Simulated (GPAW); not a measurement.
Write an ASE script for GPAW 26.7.0 that does the following.

| Quantity | Value |
| --- | --- |
| Task | single point |
| Functional | PBEsol |
| Potentials or basis | PAW data sets generated in the run's folder for this functional |
| Cutoff | 600 eV |
| Basis | pw |
| k mesh | 7 × 7 × 7 |
| Occupations | fermi-dirac, width 0.05 eV |
| Spin | no spin polarisation |
| Maxiter | 120 |
| Convergence | default |

SrC2:

```xyz
3
Lattice="-2.0572 2.0572 3.3830 2.0572 -2.0572 3.3830 2.0572 2.0572 -3.3830" Properties=species:S:1:pos:R:3 pbc="T T T"
Sr    0.0000    0.0000    0.0000
C     0.0000    0.0000    3.9784
C     0.0000    0.0000    2.7876
```

The input as run:

run.py

```python
from ase import Atoms
from ase.dft.bandgap import bandgap
from ase.io import write
from ase.units import GPa
from gpaw import GPAW, PW, setup_paths

setup_paths.insert(0, '.')

atoms = Atoms(['Sr', 'C', 'C'],
              cell=[[-2.05715, 2.05715, 3.383],
                    [2.05715, -2.05715, 3.383],
                    [2.05715, 2.05715, -3.383]],
              scaled_positions=[[0.0, 0.0, 0.0],
                                [0.588, 0.588, 0.0],
                                [0.412, 0.412, 0.0]],
              pbc=True)

calc = GPAW(mode=PW(600),
            xc='PBEsol',
            kpts={'size': (7, 7, 7), 'gamma': True},
            occupations={'name': 'fermi-dirac', 'width': 0.05},
            nbands=19,
            maxiter=120,
            txt='gpaw.txt')
atoms.calc = calc
energy = atoms.get_potential_energy()
forces = atoms.get_forces()
stress = atoms.get_stress()
calc.write('gs.gpw')
write('result.traj', atoms)
print(f'Energy: {energy:.6f} eV')
print('Forces (eV/A):')
print(forces.round(4))
print('Stress (GPa):', (stress / GPa).round(3))
print('Fermi level:', round(calc.get_fermi_level(), 4), 'eV')
print(f'Gap: {bandgap(calc)[0]:.4f} eV, direct: {bandgap(calc, direct=True)[0]:.4f} eV')
```

Potentials or basis: PAW data sets generated in the run's folder for this functional, pw.

The run is started by

```sh
$ gpaw-setup -f PBEsol C Sr
$ OMP_NUM_THREADS=1 python run.py
```

Results of the run:

The pressure is 5.3 GPa, the largest force is 6.723 eV/Å and the band gap on the k mesh is 1.88 eV, indirect (least direct gap 2.67 eV).

Caveat: the cutoff is short for stress and forces, so pressures can be off by a GPa or more; an odd mesh through Γ misses points on the zone boundary, where band edges often lie.

It took 34 s on 1 thread of Arm Neoverse V1, with other jobs on the host, peak memory 0.18 GiB.
